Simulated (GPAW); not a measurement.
# TlCl (Pm-3m) in GPAW: further runs, part 2 of 2

GPAW 26.7.0.

## (5) Relaxation of cell and atoms, PBE+D4

Contents of run.py:

```python
from ase.calculators.mixing import SumCalculator
from ase.filters import FrechetCellFilter
from ase.io import read, write
from ase.optimize import LBFGS
from dftd4.ase import DFTD4
from gpaw import GPAW, PW

atoms = read('POSCAR')

calc = GPAW(mode=PW(600),
            xc='PBE',
            kpts={'size': (7, 7, 7), 'gamma': True},
            occupations={'name': 'fermi-dirac', 'width': 0.05},
            nbands=19,
            convergence={'density': 1e-05, 'forces': 0.0001},
            maxiter=150,
            txt='gpaw.txt')
atoms.calc = SumCalculator([calc, DFTD4(method='pbe')])
opt = LBFGS(FrechetCellFilter(atoms), trajectory='relax.traj', logfile='-')
done = opt.run(fmax=0.02, steps=60)
calc.write('gs.gpw')
write('result.traj', atoms)
print('Converged:', done)
print('Cell:', atoms.cell.cellpar().round(4))
print('Volume:', round(atoms.get_volume(), 4))
print(atoms.get_scaled_positions().round(5))
```

Contents of POSCAR:

```
TlCl
1.0
    3.8340000000      0.0000000000      0.0000000000
    0.0000000000      3.8340000000      0.0000000000
    0.0000000000      0.0000000000      3.8340000000
Tl Cl
1 1
Direct
    0.0000000000      0.0000000000      0.0000000000
    0.5000000000      0.5000000000      0.5000000000
```

Potentials or basis: GPAW PAW data sets (gpaw-data 1.2.1), pw.

The run is started by

```bash
$ OMP_NUM_THREADS=1 python run.py
```

gpaw.txt:

```text
__  _  _
 | _ |_)|_||  |
 |__||  | ||/\| - 26.7.0

Input parameters:
  mode=PW(ecut=600.0),
  convergence={'density': 1e-05, 'forces': 0.0001},
  kpts=MonkhorstPack(size=(7, 7, 7), gamma=True),
  maxiter=150,
  nbands=19,
  occupations=Occupations(name='fermi-dirac', width=0.05),
  xc=XC(name='PBE')

Diagonalizing LCAO Hamiltonian
Converting LCAO to pw mode
   .--------.
  /|        |
 * |        |
 | |  Cl    |
 | |        |
 | .--------.
 |/        /
 Tl-------*

Atoms  # Å, Bohr magnetons
|   | symbol |        x |        y |        z |    initial magnetic moments |
|---|--------|----------|----------|----------|-----------------------------|
| 0 |     Tl | 0.000000 | 0.000000 | 0.000000 | ( 0.0000,  0.0000,  0.0000) |
| 1 |     Cl | 1.917000 | 1.917000 | 1.917000 | ( 0.0000,  0.0000,  0.0000) |

Unit cell  # Å
| periodic |        x |        y |        z |  lengths |    angles |
|----------|----------|----------|----------|----------|-----------|
|      yes | 3.834000 | 0.000000 | 0.000000 | 3.834000 | 90.000000 |
|      yes | 0.000000 | 3.834000 | 0.000000 | 3.834000 | 90.000000 |
|      yes | 0.000000 | 0.000000 | 3.834000 | 3.834000 | 90.000000 |

Number of symmetries: 48
Symmetry operations  # r_c * U_cc + t_c -> r_c
|    | kind |            matrix            |
|----|------|------------------------------|
|  0 |  E   |  1, 0, 0,  0, 1, 0,  0, 0, 1 |
|  1 |  σ   |  1, 0, 0,  0, 1, 0,  0, 0,-1 |
|  2 |  σ   |  1, 0, 0,  0, 0, 1,  0, 1, 0 |
|  3 |  C4  |  1, 0, 0,  0, 0, 1,  0,-1, 0 |
|  4 |  C4  |  1, 0, 0,  0, 0,-1,  0, 1, 0 |
|  5 |  σ   |  1, 0, 0,  0, 0,-1,  0,-1, 0 |
|  6 |  σ   |  1, 0, 0,  0,-1, 0,  0, 0, 1 |
|  7 |  C2  |  1, 0, 0,  0,-1, 0,  0, 0,-1 |
|  8 |  σ   |  0, 1, 0,  1, 0, 0,  0, 0, 1 |
[... 173 lines left out ...]
SCF iterations
|iter     | |      energy | eigst |  dens |force |
|---------|-|-------------|-------|-------|------|
|iter:   1| |   -6.591343 | -0.80 |       |      |
|iter:   2| |   -6.513610 | -2.45 | -1.31 |      |
|iter:   3| |   -6.235850 | -1.91 | -1.35 |      |
|iter:   4| |   -6.234398 | -3.80 | -1.87 |      |
[... 64 lines left out ...]
| 0.00000 | 0.00000 | 0.00000 |  # Cl   1

Interpolating wave functions to new cell

              Cl

       Tl

Atoms  # Å, Bohr magnetons
|   | symbol |        x |         y |        z |    initial magnetic moments |
|---|--------|----------|-----------|----------|-----------------------------|
| 0 |     Tl | 0.000000 | -0.000000 | 0.000000 | ( 0.0000,  0.0000,  0.0000) |
| 1 |     Cl | 1.918245 |  1.918245 | 1.918245 | ( 0.0000,  0.0000,  0.0000) |

Unit cell  # Å
| periodic |        x |        y |        z |  lengths |    angles |
|----------|----------|----------|----------|----------|-----------|
|      yes | 3.836490 | 0.000000 | 0.000000 | 3.836490 | 90.000000 |
|      yes | 0.000000 | 3.836490 | 0.000000 | 3.836490 | 90.000000 |
|      yes | 0.000000 | 0.000000 | 3.836490 | 3.836490 | 90.000000 |

Number of symmetries: 48
Symmetry operations  # r_c * U_cc + t_c -> r_c
|    | kind |            matrix            |
|----|------|------------------------------|
|  0 |  E   |  1, 0, 0,  0, 1, 0,  0, 0, 1 |
|  1 |  σ   |  1, 0, 0,  0, 1, 0,  0, 0,-1 |
|  2 |  σ   |  1, 0, 0,  0, 0, 1,  0, 1, 0 |
|  3 |  C4  |  1, 0, 0,  0, 0, 1,  0,-1, 0 |
|  4 |  C4  |  1, 0, 0,  0, 0,-1,  0, 1, 0 |
|  5 |  σ   |  1, 0, 0,  0, 0,-1,  0,-1, 0 |
|  6 |  σ   |  1, 0, 0,  0,-1, 0,  0, 0, 1 |
|  7 |  C2  |  1, 0, 0,  0,-1, 0,  0, 0,-1 |
|  8 |  σ   |  0, 1, 0,  1, 0, 0,  0, 0, 1 |
[... 231 lines left out ...]
Stress tensor  # eV/Ang^3
|         x |         y |         z |
|-----------|-----------|-----------|
| -0.006736 | -0.000000 |  0.000000 |
| -0.000000 | -0.006736 |  0.000000 |
|  0.000000 |  0.000000 | -0.006736 |

Forces  # eV/Ang
|        x |        y |        z |
|----------|----------|----------|
| -0.00000 | -0.00000 | -0.00000 |  # Tl   0
|  0.00000 |  0.00000 |  0.00000 |  # Cl   1

Interpolating wave functions to new cell

              Cl

       Tl

Atoms  # Å, Bohr magnetons
|   | symbol |         x |         y |         z |    initial magnetic moments |
|---|--------|-----------|-----------|-----------|-----------------------------|
| 0 |     Tl | -0.000000 | -0.000000 | -0.000000 | ( 0.0000,  0.0000,  0.0000) |
| 1 |     Cl |  1.920498 |  1.920498 |  1.920498 | ( 0.0000,  0.0000,  0.0000) |

Unit cell  # Å
| periodic |        x |         y |         z |  lengths |    angles |
|----------|----------|-----------|-----------|----------|-----------|
|      yes | 3.840995 |  0.000000 |  0.000000 | 3.840995 | 90.000000 |
|      yes | 0.000000 |  3.840995 | -0.000000 | 3.840995 | 90.000000 |
|      yes | 0.000000 | -0.000000 |  3.840995 | 3.840995 | 90.000000 |

Number of symmetries: 48
Symmetry operations  # r_c * U_cc + t_c -> r_c
|    | kind |            matrix            |
|----|------|------------------------------|
|  0 |  E   |  1, 0, 0,  0, 1, 0,  0, 0, 1 |
|  1 |  σ   |  1, 0, 0,  0, 1, 0,  0, 0,-1 |
|  2 |  σ   |  1, 0, 0,  0, 0, 1,  0, 1, 0 |
|  3 |  C4  |  1, 0, 0,  0, 0, 1,  0,-1, 0 |
|  4 |  C4  |  1, 0, 0,  0, 0,-1,  0, 1, 0 |
|  5 |  σ   |  1, 0, 0,  0, 0,-1,  0,-1, 0 |
|  6 |  σ   |  1, 0, 0,  0,-1, 0,  0, 0, 1 |
|  7 |  C2  |  1, 0, 0,  0,-1, 0,  0, 0,-1 |
|  8 |  σ   |  0, 1, 0,  1, 0, 0,  0, 0, 1 |
[... 231 lines left out ...]
Stress tensor  # eV/Ang^3
|         x |         y |         z |
|-----------|-----------|-----------|
| -0.006129 |  0.000000 |  0.000000 |
|  0.000000 | -0.006129 | -0.000000 |
|  0.000000 | -0.000000 | -0.006129 |

Forces  # eV/Ang
|        x |        y |        z |
|----------|----------|----------|
| -0.00000 | -0.00000 |  0.00000 |  # Tl   0
|  0.00000 |  0.00000 | -0.00000 |  # Cl   1

# Writing to gs.gpw (mode='')
```

stdout:

```text
Step          Energy          fmax
LBFGS:    0       -6.878003        0.090893
LBFGS:    1       -6.878319        0.058520
LBFGS:    2       -6.878652        0.018110
Converged: True
Cell: [ 3.841  3.841  3.841 90.    90.    90.   ]
Volume: 56.6671
[[0.  0.  0. ]
 [0.5 0.5 0.5]]
```

What came out:

* Free energy: -6.8787 eV
* Relaxed volume: 28.33 Å³/atom
* Relaxed cell: a = 3.841 Å, b = 3.841 Å, c = 3.841 Å, α = 90.00°, β = 90.00°, γ = 90.00°
* Space group after relaxing (to 0.05 Å): Pm-3m (No. 221)
* Energy gained by relaxing: 0.3 meV/atom
* Ionic steps: 3
* Pressure after relaxing: 0.1 GPa
* Band gap on the k mesh: 2.50 eV, direct
* Dispersion energy per atom: -0.321 eV

The path:
```csv
step,energy change (eV),largest force (eV/Å),pressure (GPa),volume (Å³)
1,0.0000,0.0000,0.52,56.36
2,-0.0003,0.0000,0.33,56.47
3,-0.0006,0.0000,0.10,56.67
```

Final structure:
```
CELL_PARAMETERS angstrom
3.84100 0.00000 0.00000
0.00000 3.84100 0.00000
0.00000 0.00000 3.84100
ATOMIC_POSITIONS crystal
Tl 0.00000 0.00000 0.00000
Cl 0.50000 0.50000 0.50000
```

Caveat: the real-space grid changes only in steps as the cell moves; spin-orbit coupling is left out, which as a rule narrows the gap of such compounds by several tenths of an eV; an odd mesh through Γ misses points on the zone boundary, where band edges often lie.

## (6) Relaxation of cell and atoms, PBEsol+D3(BJ)

Contents of run.py:

```python
from ase.calculators.mixing import SumCalculator
from ase.filters import FrechetCellFilter
from ase.io import read, write
from ase.optimize import FIRE
from dftd3.ase import DFTD3
from gpaw import GPAW, PW, setup_paths

setup_paths.insert(0, '.')

atoms = read('POSCAR')

calc = GPAW(mode=PW(600),
            xc='PBEsol',
            kpts={'size': (7, 7, 7), 'gamma': True},
            occupations={'name': 'fermi-dirac', 'width': 0.05},
            nbands=19,
            convergence={'density': 1e-05, 'forces': 0.0001},
            maxiter=150,
            txt='gpaw.txt')
atoms.calc = SumCalculator([calc, DFTD3(method='pbesol', damping='d3bj')])
opt = FIRE(FrechetCellFilter(atoms), trajectory='relax.traj', logfile='-')
done = opt.run(fmax=0.02, steps=100)
calc.write('gs.gpw')
write('result.traj', atoms)
print('Converged:', done)
print('Cell:', atoms.cell.cellpar().round(4))
print('Volume:', round(atoms.get_volume(), 4))
print(atoms.get_scaled_positions().round(5))
```

POSCAR is that of step 5.

Potentials or basis: PAW data sets generated in the run's folder for this functional, pw.

The run is started by

```bash
$ gpaw-setup -f PBEsol Cl Tl
$ OMP_NUM_THREADS=1 python run.py
```

Results (log left out):

| Item | Value |
| --- | --- |
| Free energy | -7.2141 eV |
| Relaxed volume | 25.23 Å³/atom |
| Relaxed cell | a = 3.695 Å, b = 3.695 Å, c = 3.695 Å, α = 90.00°, β = 90.00°, γ = 90.00° |
| Space group after relaxing (to 0.05 Å) | Pm-3m (No. 221) |
| Energy gained by relaxing | 26.6 meV/atom |
| Ionic steps | 15 |
| Pressure after relaxing | 0.1 GPa |
| Band gap on the k mesh | 2.23 eV, direct |
| Dispersion energy per atom | -0.266 eV |

The path:
| step | energy change (eV) | largest force (eV/Å) | pressure (GPa) | volume (Å³) |
| --- | --- | --- | --- | --- |
| 1 | 0.0000 | 0.0000 | -2.34 | 56.36 |
| 2 | -0.0050 | 0.0000 | -2.43 | 56.01 |
| 3 | -0.0154 | 0.0000 | -2.39 | 55.31 |
| 4 | -0.0292 | 0.0000 | -2.05 | 54.29 |
| 5 | -0.0428 | 0.0000 | -1.45 | 53.00 |
| 6 | -0.0515 | 0.0000 | -0.62 | 51.56 |
| 7 | -0.0524 | 0.0000 | 0.39 | 50.09 |
| 8 | -0.0524 | 0.0000 | 0.38 | 50.10 |
| 9 | -0.0525 | 0.0000 | 0.36 | 50.12 |
| 10 | -0.0526 | 0.0000 | 0.34 | 50.15 |
| 11 | -0.0527 | 0.0000 | 0.30 | 50.20 |
| 12 | -0.0528 | 0.0000 | 0.27 | 50.25 |
| 13 | -0.0529 | 0.0000 | 0.22 | 50.31 |
| 14 | -0.0530 | 0.0000 | 0.17 | 50.37 |
| 15 | -0.0531 | 0.0000 | 0.12 | 50.45 |

Final structure:
```
Tl Cl
1.0
     3.69515    0.00000    0.00000
     0.00000    3.69515    0.00000
     0.00000    0.00000    3.69515
Tl Cl
1 1
Direct
  0.00000 0.00000 0.00000
  0.50000 0.50000 0.50000
```

Levels at points of the mesh, in eV from the valence-band top:
```
           k point  band 6  band 7  band 8  band 9  band 10  band 11  band 12  band 13  band 14  band 15
(0.00, 0.00, 0.00)   -9.63   -4.65   -1.88   -1.88    -1.88     7.52     7.52     8.34     8.34     8.34
```

Caveat: the real-space grid changes only in steps as the cell moves; spin-orbit coupling is left out, which as a rule narrows the gap of such compounds by several tenths of an eV; an odd mesh through Γ misses points on the zone boundary, where band edges often lie; the volume moved by -10 % from the deposited cell, more than functionals usually miss.

## (7) The runs side by side

```csv
task,level,potentials or basis,cell,smearing,optimizer,fmax,max steps,convergence,gap on the mesh (eV),pressure (GPa),relaxed volume (Å³/atom)
single point,PBE,"GPAW PAW data sets (gpaw-data 1.2.1), pw",as given,gaussian 0.027 eV,-,-,-,-,2.49,1.1,-
single point,PBE,"GPAW PAW data sets (gpaw-data 1.2.1), pw",as given,gaussian 0.028 eV,-,-,-,-,2.49,1.1,-
relaxation of cell and atoms,PBE+D3(BJ),"GPAW PAW data sets (gpaw-data 1.2.1), pw",relaxed,fermi-dirac 0.05 eV,BFGS,0.01 eV/Å,60,density=1e-05 forces=0.0001,2.57,0.0,30.03
relaxation of cell and atoms,PBE+D4,"GPAW PAW data sets (gpaw-data 1.2.1), pw",relaxed,fermi-dirac 0.05 eV,LBFGS,0.02 eV/Å,60,density=1e-05 forces=0.0001,2.50,0.1,28.33
relaxation of cell and atoms,PBEsol+D3(BJ),"PAW data sets generated in the run's folder for this functional, pw",relaxed,fermi-dirac 0.05 eV,FIRE,0.02 eV/Å,100,density=1e-05 forces=0.0001,2.23,0.1,25.23
```

Alike in all rows: no spin polarisation; k mesh 7 × 7 × 7; cutoff (eV) 600.

Caveats: spin-orbit coupling is left out, which as a rule narrows the gap of such compounds by several tenths of an eV; an odd mesh through Γ misses points on the zone boundary, where band edges often lie; the real-space grid changes only in steps as the cell moves (some runs); the volume moved by -10 % from the deposited cell, more than functionals usually miss (some runs).

Total energies depend on the potentials used, so only differences within one code and one set of settings carry meaning.
